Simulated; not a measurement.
Runs of the program on Ag. Symmetry: Fm-3m, No. 225, cubic system. The conventional cell has a = 4.085 Å, b = 4.085 Å, c = 4.085 Å, α = 90.00°, β = 90.00°, γ = 90.00°. Ag (site symmetry m-3m) is surrounded by 12 Ag at 2.89 Å.

```tsv
task	level	cell	k mesh	smearing	mesh quality	gap on the mesh (eV)	pressure (GPa)	relaxed volume (Å³/atom)
relaxation of cell and atoms	RPBE+D4	relaxed	11 × 11 × 11	fermi-dirac 0.05 eV	not flagged	-	0.0	16.88
relaxation of cell and atoms	revPBE+D4	relaxed	11 × 11 × 11	fermi-dirac 0.05 eV	not flagged	-	0.0	16.85
single point	PBE	as given	11 × 11 × 11	gaussian 0.025 eV	not flagged	none	4.3	-
relaxation of cell and atoms	RPBE+D3(BJ)	relaxed	11 × 11 × 11	fermi-dirac 0.05 eV	not flagged	-	0.0	14.20
relaxation of cell and atoms	PBE+D3(BJ)	relaxed	11 × 11 × 11	fermi-dirac 0.05 eV	not flagged	-	0.0	16.85
relaxation of cell and atoms	BLYP+D3(BJ)	relaxed	11 × 11 × 11	fermi-dirac 0.05 eV	not flagged	-	0.0	16.88
relaxation of cell and atoms	B3LYP	relaxed	6 × 6 × 6	fermi-dirac 0.05 eV	coarse	none	0.0	(a)
relaxation of cell and atoms	PBEsol+D3(BJ)	relaxed	11 × 11 × 11	fermi-dirac 0.05 eV	not flagged	none	0.0	15.89
```

Alike in all rows: potentials or basis built-in PAW; no spin polarisation; cutoff (eV) 420.

Task: Estimate the missing entries.

Result: (a) 19.27.

Caveats: some runs use coarse meshes; the plane-wave basis is chosen anew once the cell has moved, so the energies of steps on either side of that aren't comparable (some runs); the PAW data sets come from PBE, with cores solved anew for the run's functional, which leaves a small shift of forces and pressure (some runs); the volume moved by over 15 % (some runs); the volume moved by -17 % from the deposited cell, more than functionals usually miss (some runs); the volume moved by +13 % from the deposited cell, more than functionals usually miss (some runs); pairwise dispersion overbinds metals, which lowers pressure and volume (some runs).

A k mesh can miss the band edges, and the runs leave out spin-orbit coupling on Ag.

A gap of «none» marks a metal or a gap under the smearing width.

Time and hardware: 8 timed runs behind this needed 0.43 to 35 s of wall time each (median 1.7 s), on 2 threads of Arm Neoverse V1 or Arm Neoverse V2. For example: PBE single point, 0.43 s; PBE+D3(BJ) cell relaxation, 1.3 s; RPBE+D4 cell relaxation, 1.6 s; RPBE+D3(BJ) cell relaxation, 1.7 s; PBEsol+D3(BJ) cell relaxation, 1.9 s; B3LYP cell relaxation, 35 s. Launch command: `dft run input.yaml --threads 2 --pin off --max-ram 5632MiB --backend cpu --events-out ev --progress --plain --runs-dir out`. The times give a sense of scale, and aren't a controlled comparison. The hosts were shared with other jobs. The program was a development build.
